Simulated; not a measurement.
# LaAg: equation of state

An exercise on one series of results from a longer session: the logs are not shown, and one member is left open.

Program: an electronic-structure code. Level of theory: DFT PBE, scalar-relativistic. These are calculated values, not measurements.

## The system as given

It takes space group Pm-3m (No. 221, cubic). Conventional cell: a = 3.760 Å, b = 3.760 Å, c = 3.760 Å, α = 90.00°, β = 90.00°, γ = 90.00°. La (site symmetry m-3m) is surrounded by 8 Ag at 3.26 Å. Ag (site symmetry m-3m) has 8 La at 3.26 Å as nearest neighbours.

As a file:

```
La Ag
1.0
     3.76000    0.00000    0.00000
     0.00000    3.76000    0.00000
     0.00000    0.00000    3.76000
La Ag
1 1
Direct
  0.50000 0.50000 0.50000
  0.00000 0.00000 0.00000
```

The structure is an experimental refinement, used without relaxation.

Atoms are numbered in the order of the input: La1, Ag2.

The first run:

File input.yaml:

```yaml
crystal:
  lattice:
    - [3.7091829598, 0.0, 0.0]
    - [0.0, 3.7091829598, 0.0]
    - [0.0, 0.0, 3.7091829598]
  atoms:
    - { symbol: La, position: [0.5, 0.5, 0.5] }
    - { symbol: Ag, position: [0.0, 0.0, 0.0] }
kpoints:
  mp_grid: { grid: [9, 9, 9] }
scf:
  occupations: { method: fermi_dirac, width: 0.08 }
hamiltonian:
  xc: pbe
  pseudopotentials: { kind: all_electron, lapw: { basis_error: 0.00025 } }
output:
  forces: true
  stress: true
  eigenvalues: true
```

Among the steps run: Volume × 0.96, LAPW; Volume × 0.96, PAW; Volume × 0.96, crystal datasets; Volume × 0.98, LAPW; Volume × 0.98, PAW; Volume × 1.02, LAPW; Volume × 1.02, PAW; Volume × 1.04, LAPW; Volume × 1.04, PAW; Volume × 1.04, crystal datasets.

One table of the session follows, with a row left open; its other results are not shown here.

```
          method  volume (Å³/atom)  pressure (GPa)
            LAPW            25.516            6.11
            LAPW            26.047            4.62
            LAPW            26.579            3.26
            LAPW            27.110               ?
            LAPW            27.642            0.93
             PAW            25.516            6.09
             PAW            26.047            4.60
             PAW            26.579            3.25
             PAW            27.110            2.02
             PAW            27.642            0.91
crystal datasets            25.516            6.11
crystal datasets            26.579            3.26
crystal datasets            27.642            0.93
```

**Question.** Estimate the row for LAPW, 27.110.

**Answer.** pressure (GPa): 2.04. In the column «pressure (GPa)» it lies between PAW, 27.110 (2.02) and PAW, 26.579 (3.25).

To keep in mind: Warnings in the runs' records: gradients without spin orbit, crystal datasets made.

Timing: 13 timed runs behind this (inputs of 2 atoms) took 4.8 to 30 s of wall time each (median 14 s), on one thread (processor not recorded). The program was a development build.
